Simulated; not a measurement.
# Relaxation of HfC

Wanted: the geometry at rest of HfC (a borrowed structure type, volume estimated), relaxing cell and atoms, and its electronic structure there.

Computed, not measured: unnamed code, DFT, PBEsol, spin-orbit coupling, plane waves, PAW.

**Experimental background.**

Hafnium carbide has the rock-salt structure ($Fm\bar{3}m$), with carbon in the octahedral holes of a face-centred cubic hafnium lattice and strong Hf–C bonds of mixed covalent, ionic and metallic character. The phase tolerates many carbon vacancies and its properties shift with carbon content, so the compiled values below are not fine tests of a calculation on stoichiometric HfC.

Reference works give the cubic cell edge as $4.638$ Å [7] and $4.64$ Å [9]; a third prints $4.641$ under the unit kX [8], though the number fits ångströms. At room temperature, zero-point motion and thermal expansion together enlarge the cell by roughly 0.1–0.2% over a static lattice, which is more than these values differ among themselves. The compiled X-ray density is $12.67$ g/cm³ [12], and a handbook gives $12.7$ g/cm³ [11]. An older handbook figure of $12.2$ g/cm³ [10] is too low for the ideal crystal with this cell.

The stiffness of the Hf–C network shows in the elastic modulus, measured by nanoindentation on a hot-pressed polycrystal at room temperature as $428 \pm 32$ GPa [1]. Compiled moduli are $433$ GPa [3] and $464$ GPa [2], the latter for hard-coating material, with a Poisson ratio of $0.18$ [2]. The first lies within the measured uncertainty and the second just above it.

Compiled mean linear expansion coefficients are $6.59 \times 10^{-6}$ K⁻¹ over 0–1200 °C [13] and $6.6 \times 10^{-6}$ K⁻¹ over 20–1500 °C [14]. An older value of $5.60 \times 10^{-6}$ K⁻¹ over 20–1000 °C [9] is low beside later measurements.

For the enthalpy of formation from the elements, compilations give $-230.1$ kJ/mol [4], $-251.04$ kJ/mol at 298 K [6] and $-60.1$ kcal/mol at 298.15 K [5]. The last two nearly coincide once converted, but both may be too negative.

In X-ray photoemission from an oxygen-deficient hafnium oxide film annealed in vacuum, a C 1s component at $282$ eV is attributed to Hf–C bonds, supported by new Hf 4f doublets [15]. It belongs to a carbide surface layer, not to bulk HfC.

Sources

[1] "High-entropy high-hardness metal carbides discovered by entropy descriptors" (2018, arXiv:1811.07730)
[2] a printed reference work, on hard coating materials and their mechanical thermal properties
[3] a printed reference work, on properties of hard compounds for cemented carbide tools
[4] a printed reference work, on thermochemical data of elements and inorganic compounds
[5] a printed reference work, on standard thermochemical properties of inorganic compounds
[6] a printed reference work, on heats of formation of ceramic compounds
[7] a printed reference work, on crystal data of ultrahigh-temperature ceramics and nitrides
[8] a printed reference work, on carbide, nitride and boride phases in superalloys
[9] a printed reference work, on properties of boride, silicide and carbide ceramics
[10] a printed reference work, on composition and properties of non-oxide ceramics
[11] a printed reference work, on thermal and electrical properties of inorganic compounds
[12] a printed reference work, on densities of metal borides and carbides
[13] a printed reference work, on physical properties of refractory transition metal compounds
[14] a printed reference work, on ultra-high temperature boride and carbide ceramics properties
[15] "Hafnium carbide formation in oxygen deficient hafnium oxide thin films" (2016, arXiv:1606.08227)

The values used for the comparison:

From a printed reference work, monograph, for a bulk crystal of HfC: lattice constant a 4.641 Å.

How close the calculation comes is told below.

## (1) Geometry

Cell: a = 3.462 Å, b = 3.435 Å, c = 3.521 Å, α = 59.66°, β = 59.24°, γ = 59.79°. Nearest neighbours (Å): C1: 3 Hf at 2.11 to 2.27; Hf2: 3 C at 2.11 to 2.27.

Structure file:

```xyz
2
Lattice="0.0237 2.4733 2.4221 2.4418 0.0296 2.4162 2.4768 2.5023 -0.0053" Properties=species:S:1:pos:R:3 pbc="T T T"
C     2.4320    2.2672    4.4117
Hf    2.1989    2.6358    2.3513
```

It starts from an earlier solution of the starting cell (checkpoint.read).

## (2) The relaxation

input.yaml

```yaml
crystal:
  lattice:
    - [0.02367105, 2.47327943, 2.42211691]
    - [2.44178241, 0.02963284, 2.41615412]
    - [2.47676365, 2.50229888, -0.0053484]
  atoms:
    - { symbol: C, position: [0.870803, 0.953031, 0.034039] }
    - { symbol: Hf, position: [0.569968, 0.402859, 0.485213] }
kpoints:
  mp_grid: { grid: [6, 6, 6], shift: [0.0, 0.0, 0.0] }
magnetization:
  noncollinear: true
  spin_orbit: true
scf:
  occupations: { method: cold, width: 0.2313 }
  lower_state_search: "off"
hamiltonian:
  pseudopotentials: { kind: paw_fr }
  xc: pbesol
basis:
  ecutwfc: 420
  fft_grid_basis: typed
relax:
  max_steps: 80
  cell: { p_target: 0.0 }
output:
  forces: true
  stress: true
  eigenvalues: true
  bader: true
  populations: true
  elf: true
  write_potential: true
  volumetric_format: npy
  dos:
    e_range: [-12, 8]
    de: 0.05
    projected: { site_lists: { C: [C], Hf: [Hf] } }
    method: { smearing: { sigma: 0.1, scheme: gaussian } }
  write_density: true
checkpoint:
  read: saved_state
```

The run is started by

```console
> dft run input.yaml --threads 2 --pin off --max-ram 2560MiB --backend cpu --events-out ev --progress --plain --runs-dir out
```

The log of the run, cut to the lines that bear on the results:

```text
Warning: checkpoint.read: basis.xc_grid differs: saved 1, current 2 (points along each axis for each point of the dense box; where the key is left out runs that use forces, runs that use the stress, dielectric runs by a finite field, finite-displacement phonons, runs of [...]
Warning: RAYON_NUM_THREADS=2 ignored (pool sized by the plan → 2); use --threads N
[...]
Pseudopotentials: kind: paw_fr
Pseudopotential: C, paw_fr, valence charge 4, recommended cutoff 420 eV (normal), C.paw#standard-fr
Pseudopotential: Hf, paw_fr, valence charge 26, recommended cutoff 420 eV (normal), Hf.paw#standard-fr
Functional definition: PBEsol
[...]
non-collinear run that drives no moment, with spin-orbit: no starting moment large enough to seed its density (crystal.atoms[].spin), no starting occupations that ask for one, no magnetisation constraint and no magnetic field, so the semilocal B_xc is pinned to zero
Crystal: 2 atoms, lattice volume = 29.311 Å³
Basis set: ecut = 420 eV, 557 PW (Γ), exchange–correlation on 48×48×48 points (8 copies of the dense FFT grid, shifted against one another)
Bands: 38, of which v1, the nominal top of the filled ones, is band 30 counted from 1 (29 counted from 0)
Symmetry: 1 space group operations + 1 with time reversal
Magnetic group: BNS 1.2 (UNI 2), of the structure as read, at distance tolerance 3.1e-5 Å
k-points: 112 of 216 (time reversal used)
Projection manifold: j_resolved (fully-relativistic pseudo-atomic orbitals)
[...]
SCF iter   1: F=—  HF=-15863.822704 eV  |F-HF|=—  |Δ(HF+E_count)|=         —  Δρ=4.38e-3  dr2=9.14e-4  dr2_m=0.00e0 (ungated)  ethr=3.02e-6  |M|=0.00e0 ∫|m|=0.00e0 μB  |m|>n=0.0e0 m-floor=0.0e0 τ_xc=0.0e0  β_m=0.30  ⟨swp⟩=2.1  Hψ=24465  notcnv=0
[...]
relax step   1: F+E_penalty+E_count = -15863.82475038 eV  Δ(F+E_penalty+E_count) = +0.000e0 eV  max|allowed force component| = 1.762e0 eV/Å  Δτ_max = 0.0000 Å  P = -14.559 GPa  Ω = 29.311 Å³  (8 SCF iters, dr2 threshold 1.00e-7 eV, accepted)
[...]
relax step   2: F+E_penalty+E_count = -15864.62704533 eV  Δ(F+E_penalty+E_count) = -8.023e-1 eV  max|allowed force component| = 1.230e0 eV/Å  Δτ_max = 0.1367 Å  P = -5.498 GPa  Ω = 25.725 Å³  energy of the carried Pulay correction = +5.531e-3 eV  (10 SCF iters, dr2 threshold 2.00e-7 eV, accepted)
[...]
Projection manifold: j_resolved (fully-relativistic pseudo-atomic orbitals)
[...]
spin=Noncollinear: Kerker preconditioning applied to the charge; magnetization (m_x, m_y, m_z) channels mix plain (no charge-response kernel on spin).
SCF iter   2: F=—  HF=-15864.911090 eV  |F-HF|=—  |Δ(HF+E_count)|=   5.17e-2  S|Δr|=    0.00e0  Δρ=2.93e-2  dr2=1.57e-1  dr2_m=0.00e0 (ungated)  ethr=9.80e-4  |M|=0.00e0 ∫|m|=0.00e0 μB  |m|>n=0.0e0 m-floor=0.0e0 τ_xc=0.0e0  β_m=0.65  ⟨swp⟩=1.0  Hψ=4256  notcnv=0
```

(Continued in part 2 of 2.)

The run behind this (2 atoms in its input) took 90 s (wall time) on 2 threads of Intel Xeon Platinum 8488C (Sapphire Rapids), with a peak memory of 0.69 GiB. The host was shared, so the time is rough. The program was a development build.
